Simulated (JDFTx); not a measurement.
BaC2:

```
Ba C
1.0
    -2.20352    2.20352    3.63449
     2.20352   -2.20352    3.63449
     2.20352    2.20352   -3.63449
Ba C
1 2
Direct
  0.00000 0.00000 0.00000
  0.41299 0.41299 0.00000
  0.58701 0.58701 0.00000
```

The cell comes from a database or a generator and needn't be the stable form of this composition.

```yaml
Program: JDFTx 1.7.0 (patched build)
Task: relaxation of cell and atoms
Functional: LDA
Potentials_or_basis: PseudoDojo-SR-LDA-0.4.1-standard with smoothed tails
Cutoff: 1116 eV
Density_cutoff: 8925 eV
k_mesh: 7 × 7 × 7
Occupations: fermi-dirac, width 0.05 eV
Spin: no spin polarisation
```

At the start: pressure -3.8 GPa; volume 23.53 Å³/atom.

Question: Where does the relaxation end?

Answer: Over 26 steps the energy falls by 22.5 meV/atom and the volume is 21.67 Å³/atom (-7.9 %); space group I4/mmm (No. 139, to 0.05 Å).

The path:
```
step  energy change (eV)  largest force (eV/Å)  pressure (GPa)  volume (Å³)
   1              0.0000                0.4358           -3.84        70.59
   2             -0.0051                0.3554           -3.06        70.37
   3             -0.0069                0.1004           -3.25        70.32
   4             -0.0156                0.0784           -3.18        69.89
   5             -0.0198                0.0958           -2.91        69.67
   6             -0.0280                0.1647           -2.59        69.20
   7             -0.0485                0.4983           -1.38        67.67
   8             -0.0627                0.6571            0.66        65.02
   9             -0.0637                0.4664            0.96        64.41
  10             -0.0637                0.4663            0.96        64.41
  11             -0.0647                0.3483            0.18        64.45
  12             -0.0654                0.0496            0.45        64.45
  13             -0.0655                0.0177            0.46        64.46
  14             -0.0662                0.0079            0.38        64.55
  15             -0.0663                0.4252           -0.36        64.90
  16             -0.0665                0.3743           -0.30        64.89
  17             -0.0488                1.4854            2.16        64.16
  18             -0.0553                1.0826           -0.26        64.26
  19             -0.0629                0.1437            0.61        64.25
  20             -0.0632                0.0252            0.69        64.27
  21             -0.0641                0.0106            0.62        64.35
  22             -0.0654                0.4870           -0.25        64.75
  23             -0.0660                0.4752           -0.45        64.96
  24             -0.0675                0.0168           -0.12        65.02
  25             -0.0675                0.0284           -0.07        65.00
  26             -0.0675                0.0104           -0.08        65.00
```

Final structure:
```yaml
crystal:
  lattice:
    - [-2.13422, 2.13422, 3.56783]
    - [2.13422, -2.13422, 3.56783]
    - [2.13422, 2.13422, -3.56783]
  atoms:
    - { symbol: Ba, position: [0.00000, 0.00000, 0.00000] }
    - { symbol: C, position: [0.41203, 0.41203, 0.00000] }
    - { symbol: C, position: [0.58797, 0.58797, 0.00000] }
```

Caveat: this release of the barium file is off; the plane waves are those of the starting cell, so after so large a change of volume the result is rough.

Timing: the LDA cell relaxation behind this (3 atoms in its input) took 42 min on 2 threads of Arm Neoverse V1. The command was `jdftx -c 2 -i BaC2.in -o BaC2.out`. The host was shared with other jobs.
